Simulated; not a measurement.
# NbPd2 (Immm): reference runs, part 2 of 2

Earlier steps stand in the parts before.

## 4. Single point, PBEsol, 14.79 Å³/atom (volume scaled by 0.94)

input.yaml

```yaml
crystal:
  lattice:
    - [-1.3886751729, 1.9320280382, 4.134309621]
    - [1.3886751729, -1.9320280382, 4.134309621]
    - [1.3886751729, 1.9320280382, -4.134309621]
  atoms:
    - { symbol: Pd, position: [0.33342373, 0.33342373, 0.0] }
    - { symbol: Pd, position: [0.66657627, 0.66657627, 0.0] }
    - { symbol: Nb, position: [0.0, 0.0, 0.0] }
hamiltonian:
  xc: pbesol
  pseudopotentials: { kind: paw }
kpoints:
  mp_grid: { grid: [11, 11, 11] }
scf:
  occupations: { method: fermi_dirac, width: 0.05 }
output:
  forces: true
  stress: true
  eigenvalues: true
```

Started as:

```bash
dft run input.yaml --threads 2 --pin off --max-ram 5632MiB --backend cpu --events-out ev --progress --plain --runs-dir out
```

Run time: 4.8 s. Hardware: 2 threads of Arm Neoverse V2, shared host; peak memory 0.47 GiB.

Results (log left out):

* Free energy: -18310.1092 eV
* Pressure: 7.5 GPa
* Largest force: 0.015 eV/Å
* Band gap on the k mesh: none (metal or under the smearing width)

Caveat: the PAW data sets come from PBE, with cores solved anew for the run's functional, which leaves a small shift of forces and pressure.

## 5. Single point, PBEsol, 15.10 Å³/atom (volume scaled by 0.96)

input.yaml, as its differences from that of step 4:

```diff
@@ -2,5 +2,5 @@
   lattice:
-    - [-1.3886751729, 1.9320280382, 4.134309621]
-    - [1.3886751729, -1.9320280382, 4.134309621]
-    - [1.3886751729, 1.9320280382, -4.134309621]
+    - [-1.3984548978, 1.9456343177, 4.1634254368]
+    - [1.3984548978, -1.9456343177, 4.1634254368]
+    - [1.3984548978, 1.9456343177, -4.1634254368]
   atoms:
```

Started as:

```bash
dft run input.yaml --threads 2 --pin off --max-ram 5632MiB --backend cpu --events-out ev --progress --plain --runs-dir out
```

It took 4.9 s on 2 threads of Arm Neoverse V2, shared host; peak memory 0.48 GiB.

Results (log left out):

| Item | Value |
| --- | --- |
| Free energy | -18310.1378 eV |
| Pressure | 2.3 GPa |
| Largest force | 0.033 eV/Å |
| Band gap on the k mesh | none (metal or under the smearing width) |

Caveat: the PAW data sets come from PBE, with cores solved anew for the run's functional, which leaves a small shift of forces and pressure.

## 6. Single point, PBEsol, 15.42 Å³/atom (volume scaled by 0.98)

input.yaml, as its differences from that of step 5:

```diff
@@ -2,5 +2,5 @@
   lattice:
-    - [-1.3984548978, 1.9456343177, 4.1634254368]
-    - [1.3984548978, -1.9456343177, 4.1634254368]
-    - [1.3984548978, 1.9456343177, -4.1634254368]
+    - [-1.4080997191, 1.9590529095, 4.192139623]
+    - [1.4080997191, -1.9590529095, 4.192139623]
+    - [1.4080997191, 1.9590529095, -4.192139623]
   atoms:
```

Potentials or basis: built-in PAW.

Started as:

```bash
dft run input.yaml --threads 2 --pin off --max-ram 5632MiB --backend cpu --events-out ev --progress --plain --runs-dir out
```

It took 4.9 s on 2 threads of Arm Neoverse V2, shared host; peak memory 0.48 GiB.

It converged, with:

```
Free energy            : -18310.1377 eV
Pressure               : -2.3 GPa
Largest force          : 0.051 eV/Å
Band gap on the k mesh : none (metal or under the smearing width)
```

Caveat: the PAW data sets come from PBE, with cores solved anew for the run's functional, which leaves a small shift of forces and pressure.

## 7. Single point, PBEsol, 15.73 Å³/atom

input.yaml, as its differences from that of step 6:

```diff
@@ -2,5 +2,5 @@
   lattice:
-    - [-1.4080997191, 1.9590529095, 4.192139623]
-    - [1.4080997191, -1.9590529095, 4.192139623]
-    - [1.4080997191, 1.9590529095, -4.192139623]
+    - [-1.417614195, 1.972290155, 4.22046575]
+    - [1.417614195, -1.972290155, 4.22046575]
+    - [1.417614195, 1.972290155, -4.22046575]
   atoms:
```

Started as:

```bash
dft run input.yaml --threads 2 --pin off --max-ram 5632MiB --backend cpu --events-out ev --progress --plain --runs-dir out
```

Run time: 4.9 s. Hardware: 2 threads of Arm Neoverse V2, shared host; peak memory 0.48 GiB.

The run converged. Its results:

```yaml
Free_energy: -18310.1122 eV
Pressure: -6.3 GPa
Largest_force: 0.068 eV/Å
Band_gap_on_the_k_mesh: none (metal or under the smearing width)
```

Caveat: the PAW data sets come from PBE, with cores solved anew for the run's functional, which leaves a small shift of forces and pressure.

## 8. Single point, PBEsol, 16.05 Å³/atom (volume scaled by 1.02)

input.yaml, as its differences from that of step 7:

```diff
@@ -2,5 +2,5 @@
   lattice:
-    - [-1.417614195, 1.972290155, 4.22046575]
-    - [1.417614195, -1.972290155, 4.22046575]
-    - [1.417614195, 1.972290155, -4.22046575]
+    - [-1.4270026421, 1.9853520599, 4.2484166689]
+    - [1.4270026421, -1.9853520599, 4.2484166689]
+    - [1.4270026421, 1.9853520599, -4.2484166689]
   atoms:
@@ -20 +20,5 @@
   eigenvalues: true
+  write_density: true
+  write_potential: true
+  elf: true
+  volumetric_format: npy
```

Started as:

```bash
dft run input.yaml --threads 2 --pin off --max-ram 5632MiB --backend cpu --events-out ev --progress --plain --runs-dir out
```

Run time: 8.4 s. Hardware: 2 threads of Arm Neoverse V2, shared host; peak memory 0.51 GiB.

The run converged. Its results:

| Item | Value |
| --- | --- |
| Free energy | -18310.0642 eV |
| Pressure | -9.9 GPa |
| Largest force | 0.084 eV/Å |
| Band gap on the k mesh | none (metal or under the smearing width) |

Caveat: the PAW data sets come from PBE, with cores solved anew for the run's functional, which leaves a small shift of forces and pressure.

## 9. Single point, PBEsol, 16.36 Å³/atom (volume scaled by 1.04)

input.yaml

```yaml
crystal:
  lattice:
    - [-1.4362691527, 1.9982443176, 4.2760045631]
    - [1.4362691527, -1.9982443176, 4.2760045631]
    - [1.4362691527, 1.9982443176, -4.2760045631]
  atoms:
    - { symbol: Pd, position: [0.33342373, 0.33342373, 0.0] }
    - { symbol: Pd, position: [0.66657627, 0.66657627, 0.0] }
    - { symbol: Nb, position: [0.0, 0.0, 0.0] }
hamiltonian:
  xc: pbesol
  pseudopotentials: { kind: paw }
kpoints:
  mp_grid: { grid: [11, 11, 11] }
scf:
  occupations: { method: fermi_dirac, width: 0.05 }
output:
  forces: true
  stress: true
  eigenvalues: true
```

Potentials or basis: built-in PAW.

Started as:

```bash
dft run input.yaml --threads 2 --pin off --max-ram 5632MiB --backend cpu --events-out ev --progress --plain --runs-dir out
```

It took 5.2 s on 2 threads of Arm Neoverse V2, shared host; peak memory 0.49 GiB.

The run converged. Its results:

* Free energy: -18309.9963 eV
* Pressure: -13.1 GPa
* Largest force: 0.100 eV/Å
* Band gap on the k mesh: none (metal or under the smearing width)

Caveat: the PAW data sets come from PBE, with cores solved anew for the run's functional, which leaves a small shift of forces and pressure.

## 10. Single point, PBEsol, 16.68 Å³/atom (volume scaled by 1.06)

input.yaml, as its differences from that of step 9:

```diff
@@ -2,5 +2,5 @@
   lattice:
-    - [-1.4362691527, 1.9982443176, 4.2760045631]
-    - [1.4362691527, -1.9982443176, 4.2760045631]
-    - [1.4362691527, 1.9982443176, -4.2760045631]
+    - [-1.4454176105, 2.0109723316, 4.3032409953]
+    - [1.4454176105, -2.0109723316, 4.3032409953]
+    - [1.4454176105, 2.0109723316, -4.3032409953]
   atoms:
```

Started as:

```bash
dft run input.yaml --threads 2 --pin off --max-ram 5632MiB --backend cpu --events-out ev --progress --plain --runs-dir out
```

Wall time 5.3 s (2 threads of Arm Neoverse V2, shared host); peak memory 0.49 GiB.

Results (log left out):

| Property | Result |
| --- | --- |
| Free energy | -18309.9108 eV |
| Pressure | -15.9 GPa |
| Largest force | 0.114 eV/Å |
| Band gap on the k mesh | none (metal or under the smearing width) |

Caveat: the PAW data sets come from PBE, with cores solved anew for the run's functional, which leaves a small shift of forces and pressure.

## 11. Equation of state, PBEsol

Potentials or basis: built-in PAW.

No new run: the results of the series are fitted here.

What came out:

| Item | Value |
| --- | --- |
| Equilibrium volume | 15.26 Å³/atom |
| Bulk modulus at fixed shape and positions | 222 GPa |
| Pressure derivative of the bulk modulus | 4.9 |

Energy against volume, from the lowest point:
```tsv
volume (Å³/atom)	energy (meV/atom)
14.790	9.52
15.104	0.00
15.419	0.03
15.734	8.53
16.048	24.52
16.363	47.16
16.678	75.66
```

Caveat: the cell was scaled at fixed shape and fractional positions, which overstates the stiffness of a crystal with free parameters, most of all of layers and chains.

## 12. Overview

```tsv
task	cell	gap on the mesh (eV)	pressure (GPa)	largest force (eV/Å)
single point	as given	none	-6.3	0.07
single point	atoms moved at random, drawn with an rms of 0.05 Å	none	-6.0	0.41
equation of state	as given	-	-	-
```

Alike in all rows: level PBEsol; potentials or basis built-in PAW; no spin polarisation; k mesh 11 × 11 × 11; cutoff (eV) 420; smearing fermi-dirac 0.05 eV.

Caveats: the PAW data sets come from PBE, with cores solved anew for the run's functional, which leaves a small shift of forces and pressure (some runs); the cell was scaled at fixed shape and fractional positions, which overstates the stiffness of a crystal with free parameters, most of all of layers and chains (some runs).

Absolute energies hang on the potentials; compare differences alone.
